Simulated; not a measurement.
# Ta2C (P-3m1): further runs

Runs on Ta2C. Level: PBEsol. Tasks: single point, equation of state.

All numbers are computed with an electronic-structure code; they aren't measurements. Logs are shortened: lines on timing, memory, paths and dates and some standing lists are left out, and cuts for length are marked.

**1. The crystal as given**

Symmetry: P-3m1, No. 164, trigonal system. The conventional cell has a = 3.106 Å, b = 3.106 Å, c = 4.946 Å, α = 90.00°, β = 90.00°, γ = 120.00°. Ta (site symmetry 3m) is surrounded by 3 C at 2.18 Å. C (site symmetry -3m) has 6 Ta at 2.18 Å as nearest neighbours.

**2. Single point, PBEsol, 12.95 Å³/atom (volume scaled by 0.94)**

The input, input.yaml:

```yaml
crystal:
  lattice:
    - [3.0424964951, 0.0, 0.0]
    - [-1.5212482475, 2.6348792556, 0.0]
    - [0.0, 0.0, 4.8454247282]
  atoms:
    - { symbol: Ta, position: [0.6666666667, 0.3333333333, 0.74799] }
    - { symbol: Ta, position: [0.3333333333, 0.6666666667, 0.25201] }
    - { symbol: C, position: [0.0, 0.0, 0.0] }
kpoints:
  mp_grid: { grid: [10, 10, 6] }
scf:
  occupations: { method: fermi_dirac, width: 0.05 }
hamiltonian:
  xc: pbesol
  pseudopotentials: { kind: all_electron, lapw: { basis_error: 0.002 } }
output:
  forces: true
  stress: true
  eigenvalues: true
```

Potentials or basis: all-electron LAPW, scalar-relativistic.

Command:

```bash
> dft run input.yaml --threads 2 --pin off --max-ram 6144MiB --backend cpu --events-out ev --progress --plain --runs-dir out
```

The program printed:

```text
Warning: RAYON_NUM_THREADS=2 ignored (pool sized by the plan → 2); use --threads N
LAPW: plane waves up to 9.314 Å⁻¹, error target 2.0e-3 eV per atom; small_component_spin mean_spin; C in spheres of 0.868 Å, 6 of its electrons in bands, Dirac shells []; Ta in spheres of 1.271 Å, 43 of its electrons in bands, Dirac shells [] (how accurate: hamiltonian.pseudopotentials.lapw.basis_error, Limitations)
Engine: dft, aarch64-unknown-linux-gnu
Pseudopotentials: kind: all_electron
Pseudopotential: Ta, LAPW, valence charge 43, lapw/all_electron/scalar/gaussian/Ta, Koelling and Harmon's equation, gaussian nucleus
Pseudopotential: C, LAPW, valence charge 6, lapw/all_electron/scalar/gaussian/C, Koelling and Harmon's equation, gaussian nucleus
Functional definition: PBEsol
  exchange = pbesol_x
  correlation = pbesol_c
Crystal: 3 atoms, lattice volume = 38.844 Å³
Basis set: ecut = 330.5141469575688 eV, 537 PW (Γ), exchange–correlation at level 2
Bands: 56, of which v1, the nominal top of the filled ones, is band 46 counted from 1 (45 counted from 0)
Symmetry: 12 space group operations
Space group: P-3m1 (ITA 164), of the structure as read, at distance tolerance 3.4e-5 Å
k-points: 72 of 600
Non-local potential: Ta, projectors of the file, none
Non-local potential: C, projectors of the file, none
Initial density: superposition of atomic densities (chi_scale 0.1, normalization cell, long waves kept (reshape's long-wave potential 0.04 eV rms))
Initial wavefunctions: plane waves of lowest kinetic energy (no species holds an atomic orbital)
Functional: x = pbesol(κ = 0.804, μ = 0.12345679012345678), c = pbesol(β = 0.046)
iter 1 solved again at ethr=7.59e-3 eV; its pass at ethr=1.00e-1 eV (dr2=6.98e0 eV) is discarded
SCF iter   1: F=—  HF=-849923.583054 eV  |F-HF|=—  |Δ(HF+E_count)|=         —  Δρ=1.08e-1  dr2=6.98e0  ethr=7.59e-3  ⟨swp⟩=2.0  Hψ=24757  notcnv=0
preconditioner: auto → Kerker (q_TF=auto, 3.150 Å⁻¹)  [metal: Δε(μ)=0.060 eV  Ē_g=24.036 eV  σ=0.050 eV  W_gap=0.28  n_scr=22 (ndim 8)  ℏωp=43.8 eV  f_vac=0.000  D(μ)=1.28/eV (n_scr^D=8)]
SCF iter   2: F=—  HF=-849921.440741 eV  |F-HF|=—  |Δ(HF+E_count)|=    2.14e0  Δρ=3.60e-2  dr2=8.24e-1  ethr=7.59e-3  ⟨swp⟩=3.0  Hψ=12259  notcnv=0
SCF iter   3: F=—  HF=-849921.328590 eV  |F-HF|=—  |Δ(HF+E_count)|=   1.12e-1  Δρ=2.39e-2  dr2=3.74e-1  ethr=8.95e-4  ⟨swp⟩=2.0  Hψ=12381  notcnv=0
SCF iter   4: F=—  HF=-849921.283150 eV  |F-HF|=—  |Δ(HF+E_count)|=         —  Δρ=1.04e-2  dr2=7.71e-2  ethr=4.06e-4  ⟨swp⟩=2.1  Hψ=11954  notcnv=0
the basis was enlarged: its passes take 336.3 KiB over the memory plan, 2 of 2 planned eigensolver slots
iter 5 solved again at ethr=4.29e-6 eV; its pass at ethr=8.38e-5 eV (dr2=3.95e-3 eV) is discarded
SCF iter   5: F=—  HF=-849921.253210 eV  |F-HF|=—  |Δ(HF+E_count)|=   2.99e-2  Δρ=3.07e-3  dr2=3.95e-3  ethr=4.29e-6  ⟨swp⟩=2.0  Hψ=20752  notcnv=0
SCF iter   6: F=—  HF=-849921.253115 eV  |F-HF|=—  |Δ(HF+E_count)|=   9.44e-5  Δρ=1.09e-3  dr2=6.57e-4  ethr=4.29e-6  ⟨swp⟩=2.0  Hψ=11759  notcnv=0
SCF iter   7: F=—  HF=-849921.253039 eV  |F-HF|=—  |Δ(HF+E_count)|=   7.60e-5  Δρ=2.85e-4  dr2=4.44e-5  ethr=7.14e-7  ⟨swp⟩=2.0  Hψ=11759  notcnv=0
SCF iter   8: F=—  HF=-849921.253022 eV  |F-HF|=—  |Δ(HF+E_count)|=   1.76e-5  Δρ=7.09e-5  dr2=1.92e-6  ethr=4.83e-8  ⟨swp⟩=3.0  Hψ=12064  notcnv=0
SCF iter   9: F=—  HF=-849921.253021 eV  |F-HF|=—  |Δ(HF+E_count)|=   5.92e-7  Δρ=3.31e-5  dr2=4.36e-7  ethr=2.08e-9  ⟨swp⟩=2.0  Hψ=11759  notcnv=0
SCF iter  10: F=-849921.253021 eV  HF=-849921.253021 eV  |F-HF|=8.00e-8  |Δ(HF+E_count)|=   9.34e-8  Δρ=1.20e-5  dr2=7.92e-8  ethr=4.74e-10  ⟨swp⟩=3.0  Hψ=12137  notcnv=0
SCF 1 converged in 10 iterations: F = -849921.253021 eV  dr2 = 7.92e-8
SCF converged after 10 iterations
Free energy (F): -849921.253021 eV
Harris-Foulkes:  -849921.253021 eV  (|F-HF|=8.00e-8)
Internal energy: -849921.246337 eV  (E = F + TS)
E sigma→0 (E₀):  -849921.249679 eV
Entropy (-TS):   -0.006684 eV (-2.228 meV/atom)
Fermi energy:    25.393602 eV
--- Per-component energies (eV) ---
  E_band       = -8534.924369
  E_kinetic    = 948549.102395
  E_xc         = -17139.404307
  E_electrostatic = -1781330.944425  (all electrons and nuclei)
  E_smearing   = -0.006684  (= −TS)
  E_closure    = 0.000000  (closes the sum)
  E_atoms      = -849888.786370  (free atoms, spherical and without spin; not in F)
  Σ components = -849921.253021   (vs F -849921.253021, Δ=0.00e0)
  Basis errors (estimates in eV, not in F): energy 7.3e-4 per atom: plane waves 6.9e-4 (3.8e-4 summed), levels above the bands 1.8e-112, relativity 6.3e-8, radial functions 4.2e-5, core shells 5.3e-7; eigenvalues (radial functions only) 1.3e-5; not estimated: angular momenta, meshes, grids; target (lapw.basis_error) 2.0e-3; muffin-tin radii C 0.868 Å, Ta 1.271 Å
--- Forces (eV/Å), atoms counted from 1 ---
  atom   1  Ta    -0.00000000    -0.00000000    -0.58627188
  atom   2  Ta     0.00000000     0.00000000     0.58627188
  atom   3  C      0.00000000     0.00000000     0.00000000
  max |Σ_I F_I| component: 1.11e-16 eV/Å
--- Stress (GPa, compression-positive) ---
       16.258417      -0.000000       0.000000
       -0.000000      16.258417      -0.000000
        0.000000      -0.000000      15.999357
  P = ⅓ Tr σ = 16.1721 GPa (161.721 kbar)
--- Band table (eV; the first three rows and the last of 72) ---
  k-point 0: bands = ["-369.0553", "-369.0553", "-369.0553", "-369.0553", "-369.0431", "-369.0431", "-238.6112", "-190.8388", "-190.8388", "-190.8388", "-190.8388", "-190.8215", "-190.8215", "-190.8215", "-190.8215", "-190.8211", "-190.8211", "-42.1944", "-42.1039", "-9.3562", "-8.4855", "-8.4855", "-8.3500", "-8.3500", "-8.2664", "6.0431", "6.0514", "6.0664", "6.0687", "6.0687", "6.0862", "6.0862", "6.0938", "6.0938", "6.1004", "6.1130", "6.1157", "6.1197", "6.1197", "12.1874", "18.2379", "21.5854", "21.5854", "22.5217", "25.3368", "25.9152", "25.9152", "26.5908", "26.5908", "27.9375", "27.9375", "28.4329", "33.1901", "34.7231", "34.7231", "36.6570"]
  k-point 1: bands = ["-369.0553", "-369.0553", "-369.0553", "-369.0553", "-369.0431", "-369.0431", "-238.6112", "-190.8388", "-190.8388", "-190.8388", "-190.8388", "-190.8215", "-190.8215", "-190.8215", "-190.8215", "-190.8211", "-190.8211", "-42.1884", "-42.1100", "-9.2891", "-8.4765", "-8.4765", "-8.3591", "-8.3591", "-8.3446", "6.0419", "6.0500", "6.0656", "6.0656", "6.0701", "6.0822", "6.0822", "6.0989", "6.0994", "6.0994", "6.1132", "6.1156", "6.1216", "6.1216", "12.3187", "18.0647", "21.5128", "21.5128", "22.6420", "25.0213", "25.6442", "25.6442", "26.9114", "26.9114", "28.3737", "28.3737", "28.8639", "32.3925", "33.9851", "33.9851", "37.5903"]
  k-point 2: bands = ["-369.0553", "-369.0553", "-369.0553", "-369.0553", "-369.0431", "-369.0431", "-238.6112", "-190.8388", "-190.8388", "-190.8388", "-190.8388", "-190.8215", "-190.8215", "-190.8215", "-190.8215", "-190.8211", "-190.8211", "-42.1719", "-42.1266", "-9.1035", "-8.5522", "-8.4521", "-8.4521", "-8.3837", "-8.3837", "6.0406", "6.0470", "6.0623", "6.0623", "6.0743", "6.0743", "6.0783", "6.0945", "6.1100", "6.1100", "6.1137", "6.1151", "6.1228", "6.1228", "12.6062", "17.6875", "21.3822", "21.3822", "23.0181", "24.3770", "25.2314", "25.2314", "27.8065", "27.8065", "29.0225", "29.0225", "29.6216", "31.4023", "32.5427", "32.5427", "37.1559"]
  k-point 71: bands = ["-369.0553", "-369.0553", "-369.0553", "-369.0553", "-369.0431", "-369.0431", "-238.6112", "-190.8388", "-190.8388", "-190.8388", "-190.8388", "-190.8215", "-190.8215", "-190.8215", "-190.8215", "-190.8211", "-190.8211", "-42.0950", "-42.0949", "-9.1578", "-9.1408", "-8.9385", "-8.8944", "-8.4561", "-8.4542", "6.0641", "6.0642", "6.0726", "6.0841", "6.0857", "6.0898", "6.0899", "6.0911", "6.0922", "6.0924", "6.0958", "6.0964", "6.1099", "6.1127", "14.2226", "19.3024", "19.5866", "21.0820", "23.8062", "24.1767", "24.2795", "26.4516", "27.4884", "28.7976", "30.4887", "31.2431", "32.9373", "33.6262", "34.1404", "34.8134", "38.0068"]
```

It took 34 s on 2 threads of Arm Neoverse V1, shared host; peak memory 0.56 GiB.

Results:

| Quantity | Value |
| --- | --- |
| Free energy | -849921.2530 eV |
| Pressure | 16.2 GPa |
| Largest force | 0.586 eV/Å |
| Band gap on the k mesh | none (metal or under the smearing width) |

**3. Single point, PBEsol, 13.22 Å³/atom (volume scaled by 0.96)**

input.yaml, as its differences from that of step 2:

```diff
@@ -2,5 +2,5 @@
   lattice:
-    - [3.0424964951, 0.0, 0.0]
-    - [-1.5212482475, 2.6348792556, 0.0]
-    - [0.0, 0.0, 4.8454247282]
+    - [3.0639232327, 0.0, 0.0]
+    - [-1.5319616163, 2.6534353547, 0.0]
+    - [0.0, 0.0, 4.8795485618]
   atoms:
```

Potentials or basis: all-electron LAPW, scalar-relativistic.

Command:

```bash
> dft run input.yaml --threads 2 --pin off --max-ram 6144MiB --backend cpu --events-out ev --progress --plain --runs-dir out
```

Wall time 38 s (2 threads of Arm Neoverse V1, shared host); peak memory 0.56 GiB.

Results (log left out):

- Free energy: -849921.3177 eV
- Pressure: 9.1 GPa
- Largest force: 0.374 eV/Å
- Band gap on the k mesh: none (metal or under the smearing width)

**4. Single point, PBEsol, 13.50 Å³/atom (volume scaled by 0.98)**

input.yaml, as its differences from that of step 3:

```diff
@@ -2,5 +2,5 @@
   lattice:
-    - [3.0639232327, 0.0, 0.0]
-    - [-1.5319616163, 2.6534353547, 0.0]
-    - [0.0, 0.0, 4.8795485618]
+    - [3.0850544055, 0.0, 0.0]
+    - [-1.5425272027, 2.6717354872, 0.0]
+    - [0.0, 0.0, 4.9132016843]
   atoms:
```

Command:

```bash
> dft run input.yaml --threads 2 --pin off --max-ram 6144MiB --backend cpu --events-out ev --progress --plain --runs-dir out
```

It took 39 s on 2 threads of Arm Neoverse V1, shared host; peak memory 0.56 GiB.

It converged, with:

```yaml
Free_energy: -849921.3475 eV
Pressure: 2.6 GPa
Largest_force: 0.179 eV/Å
Band_gap_on_the_k_mesh: none (metal or under the smearing width)
```

**5. Single point, PBEsol, 13.77 Å³/atom**

input.yaml, as its differences from that of step 4:

```diff
@@ -2,5 +2,5 @@
   lattice:
-    - [3.0850544055, 0.0, 0.0]
-    - [-1.5425272027, 2.6717354872, 0.0]
-    - [0.0, 0.0, 4.9132016843]
+    - [3.1059, 0.0, 0.0]
+    - [-1.55295, 2.6897883016, 0.0]
+    - [0.0, 0.0, 4.9464]
   atoms:
```

Command:

```bash
> dft run input.yaml --threads 2 --pin off --max-ram 6144MiB --backend cpu --events-out ev --progress --plain --runs-dir out
```

Run time: 36 s. Hardware: 2 threads of Arm Neoverse V1, shared host; peak memory 0.54 GiB.

Results (log left out):

- Free energy: -849921.3460 eV
- Pressure: -3.2 GPa
- Band gap on the k mesh: none (metal or under the smearing width)

**6. Single point, PBEsol, 14.05 Å³/atom (volume scaled by 1.02)**

input.yaml, as its differences from that of step 5:

```diff
@@ -2,5 +2,5 @@
   lattice:
-    - [3.1059, 0.0, 0.0]
-    - [-1.55295, 2.6897883016, 0.0]
-    - [0.0, 0.0, 4.9464]
+    - [3.1264694736, 0.0, 0.0]
+    - [-1.5632347368, 2.7076019883, 0.0]
+    - [0.0, 0.0, 4.9791585706]
   atoms:
```

Potentials or basis: all-electron LAPW, scalar-relativistic.

Command:

```bash
> dft run input.yaml --threads 2 --pin off --max-ram 6144MiB --backend cpu --events-out ev --progress --plain --runs-dir out
```

Wall time 36 s (2 threads of Arm Neoverse V1, shared host); peak memory 0.54 GiB.

Results (log left out):

```
Free energy            : -849921.3159 eV
Pressure               : -8.4 GPa
Largest force          : 0.168 eV/Å
Band gap on the k mesh : none (metal or under the smearing width)
```

**7. Single point, PBEsol, 14.33 Å³/atom (volume scaled by 1.04)**

input.yaml, as its differences from that of step 6:

```diff
@@ -2,5 +2,5 @@
   lattice:
-    - [3.1264694736, 0.0, 0.0]
-    - [-1.5632347368, 2.7076019883, 0.0]
-    - [0.0, 0.0, 4.9791585706]
+    - [3.1467717923, 0.0, 0.0]
+    - [-1.5733858962, 2.7251843121, 0.0]
+    - [0.0, 0.0, 5.0114916751]
   atoms:
```

Command:

```bash
> dft run input.yaml --threads 2 --pin off --max-ram 6144MiB --backend cpu --events-out ev --progress --plain --runs-dir out
```

Run time: 33 s. Hardware: 2 threads of Arm Neoverse V1, shared host; peak memory 0.54 GiB.

The run converged. Its results:

| Item | Value |
| --- | --- |
| Free energy | -849921.2602 eV |
| Pressure | -13.1 GPa |
| Largest force | 0.322 eV/Å |
| Band gap on the k mesh | none (metal or under the smearing width) |

**8. Single point, PBEsol, 14.60 Å³/atom (volume scaled by 1.06)**

input.yaml, as its differences from that of step 7:

```diff
@@ -2,5 +2,5 @@
   lattice:
-    - [3.1467717923, 0.0, 0.0]
-    - [-1.5733858962, 2.7251843121, 0.0]
-    - [0.0, 0.0, 5.0114916751]
+    - [3.1668154652, 0.0, 0.0]
+    - [-1.5834077326, 2.7425426419, 0.0]
+    - [0.0, 0.0, 5.0434128648]
   atoms:
```

Command:

```bash
> dft run input.yaml --threads 2 --pin off --max-ram 6144MiB --backend cpu --events-out ev --progress --plain --runs-dir out
```

Wall time 33 s (2 threads of Arm Neoverse V1, shared host); peak memory 0.54 GiB.

Results (log left out):

| Item | Value |
| --- | --- |
| Free energy | -849921.1815 eV |
| Pressure | -17.3 GPa |
| Largest force | 0.464 eV/Å |
| Band gap on the k mesh | none (metal or under the smearing width) |

**9. Equation of state, PBEsol**

Potentials or basis: all-electron LAPW, scalar-relativistic.

This step only gathers the single runs of the series.

Results:

- Equilibrium volume: 13.62 Å³/atom
- Bulk modulus at fixed shape and positions: 288 GPa
- Pressure derivative of the bulk modulus: 4.1

Energy against volume, from the lowest point:
```
volume (Å³/atom)  energy (meV/atom)
          12.948              31.50
          13.223               9.93
          13.499               0.00
          13.774               0.51
          14.050              10.53
          14.325              29.10
          14.601              55.35
```

Caveat: the cell was scaled at fixed shape and fractional positions, which overstates the stiffness of a crystal with free parameters, most of all of layers and chains. Spin-orbit coupling is left out, which matters for the levels of Ta.
